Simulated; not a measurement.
**BaBrF (P4/nmm), symmetry broken, then relaxed**

All numbers below come from DFT PBEsol, scalar-relativistic, plane waves, PAW. Settings: plane waves to 420 eV, k-mesh 6×6×4 (Γ-centred), Gaussian smearing 0.05 eV. No spin polarisation. Energies are free energies at this smearing, counted from the undisturbed cell; pressure is positive in compression.

Zero of the scan (relaxed at this level; it needn't be the usual structure):

```
Ba Br F
1.0
     4.45747    0.00000    0.00000
     0.00000    4.45747    0.00000
     0.00000    0.00000    7.38854
Ba Br F
2 2 2
Direct
  0.50000 0.00000 0.19188
  0.00000 0.50000 0.80812
  0.50000 0.00000 0.64819
  0.00000 0.50000 0.35181
  0.00000 0.00000 0.00000
  0.50000 0.50000 0.00000
```

The atoms are displaced (Å, in the unstrained cell):

```
atom ux uy uz
 Ba1   0.086   0.066  -0.052
 Ba2  -0.352  -0.050   0.048
 Br3  -0.058   0.076  -0.504
 Br4   0.046   0.074   0.393
  F5  -0.126  -0.278  -0.159
  F6   0.405   0.112   0.274
```

The cell is strained by (0.0014, 0.0252, -0.0116, 0.0192, 0.0007, -0.0076) (xx, yy, zz, yz, xz, xy; engineering shear). Cell and atoms are then relaxed.

Question: Does the relaxation return to the undisturbed structure?

Answer: Yes (up to a choice of domain or origin): same space group and volume, and an energy 0.0 meV/atom from it. The disturbance itself cost 301.5 meV/atom. The final space group reads P4/nmm (tolerance 0.05 Å) and the volume changes by 0.08 %.

Final structure:

```
Ba Br F
1.0
     4.45926   -0.00065    0.00031
    -0.00064    4.46386    0.00222
     0.00051    0.00371    7.38109
Ba Br F
2 2 2
Direct
  0.49996 0.99982 0.19166
  0.00003 0.50018 0.80834
  0.50004 0.00018 0.64835
  0.99996 0.49982 0.35166
  0.99999 0.00000 0.99998
  0.50002 0.49999 0.00002
```

The relaxation, step by step (energy from the first step; small jumps at an unchanged geometry come where the plane waves are selected anew for the new cell):

```csv
step,ΔE (meV/atom),largest force component (eV/Å),pressure (GPa)
1,0.0,2.294,5.05
2,-188.2,1.164,0.25
3,-269.3,0.506,-0.19
4,-301.3,0.070,0.15
5,-301.7,0.027,-0.01
6,-301.7,0.007,-0.02
7,-301.5,0.007,-0.04
```

Frames along the relaxation (Å, eV/Å):

```xyz
6
Lattice="4.464 -0.017 0.001 -0.017 4.570 0.043 0.002 0.071 7.303" Properties=species:S:1:pos:R:3:forces:R:3 pbc="T T T" step=1
Ba    2.318    0.072    1.351   -0.353   -0.221    0.154
Ba   -0.359    2.293    5.970    1.889   -0.620   -2.103
Br    2.174    0.111    4.237    0.042   -0.093    2.294
Br    0.038    2.389    2.979   -0.014    0.042   -1.719
F    -0.126   -0.286   -0.160    0.639    1.261    0.326
F     2.629    2.392    0.294   -2.202   -0.368    1.048
6
Lattice="4.493 -0.007 -0.019 -0.007 4.584 0.031 -0.031 0.051 7.401" Properties=species:S:1:pos:R:3:forces:R:3 pbc="T T T" step=2
Ba    2.296    0.044    1.411   -0.083   -0.147   -0.072
Ba   -0.290    2.276    5.960    0.707   -0.022   -0.282
Br    2.167    0.093    4.481   -0.007   -0.079    1.164
Br    0.031    2.386    2.852   -0.018   -0.032   -0.836
F    -0.075   -0.191   -0.138    0.260    0.581    0.167
F     2.539    2.360    0.254   -0.860   -0.301   -0.140
6
Lattice="4.477 0.000 -0.022 0.000 4.505 0.006 -0.037 0.010 7.389" Properties=species:S:1:pos:R:3:forces:R:3 pbc="T T T" step=3
Ba    2.272   -0.001    1.414   -0.060    0.004   -0.026
Ba   -0.184    2.235    5.950    0.502    0.002   -0.060
Br    2.157    0.057    4.637   -0.003   -0.079    0.496
Br    0.030    2.311    2.725   -0.041   -0.077   -0.415
F    -0.025   -0.085   -0.090    0.108    0.240    0.178
F     2.394    2.260    0.118   -0.506   -0.090   -0.173
6
Lattice="4.463 -0.001 0.019 -0.001 4.452 -0.002 0.031 -0.004 7.363" Properties=species:S:1:pos:R:3:forces:R:3 pbc="T T T" step=4
Ba    2.234   -0.001    1.427   -0.002    0.002   -0.007
Ba    0.024    2.222    5.954    0.027   -0.004   -0.044
Br    2.248    0.001    4.760    0.017   -0.010    0.070
Br    0.011    2.228    2.606   -0.017   -0.005   -0.062
F     0.003   -0.007   -0.002   -0.010    0.024    0.022
F     2.234    2.226    0.005   -0.016   -0.007    0.021
6
Lattice="4.460 -0.001 0.001 -0.001 4.464 0.002 0.002 0.003 7.371" Properties=species:S:1:pos:R:3:forces:R:3 pbc="T T T" step=5
Ba    2.230    0.000    1.418    0.001   -0.001   -0.027
Ba    0.002    2.235    5.955    0.000    0.001    0.027
Br    2.231    0.002    4.779    0.001    0.000    0.003
Br    0.000    2.233    2.594   -0.001    0.000   -0.002
F     0.000    0.000    0.000    0.000    0.002    0.000
F     2.230    2.232    0.002   -0.001   -0.002   -0.001
6
Lattice="4.459 -0.001 0.000 -0.001 4.464 0.002 0.001 0.004 7.381" Properties=species:S:1:pos:R:3:forces:R:3 pbc="T T T" step=6
Ba    2.230    0.000    1.415    0.000    0.000    0.007
Ba    0.000    2.236    5.968    0.000    0.000   -0.007
Br    2.230    0.003    4.786    0.000    0.000    0.001
Br    0.000    2.232    2.597    0.000    0.000   -0.001
F     0.000    0.000    0.000    0.000    0.000    0.000
F     2.229    2.232    0.001    0.000    0.000    0.000
6
Lattice="4.459 -0.001 0.000 -0.001 4.464 0.002 0.001 0.004 7.381" Properties=species:S:1:pos:R:3:forces:R:3 pbc="T T T" step=7
Ba    2.230    0.000    1.415    0.000    0.000    0.007
Ba    0.000    2.236    5.968    0.000    0.000   -0.007
Br    2.230    0.003    4.786    0.000    0.000    0.001
Br    0.000    2.232    2.597    0.000    0.000   -0.001
F     0.000    0.000    0.000    0.000    0.000    0.000
F     2.229    2.232    0.001    0.000    0.000    0.000
```

Cost: 3 runs of about 9.4 core-minutes in all, on Intel Xeon Processor @ 2.50GHz (Skylake/Cascade Lake) (shared hosts).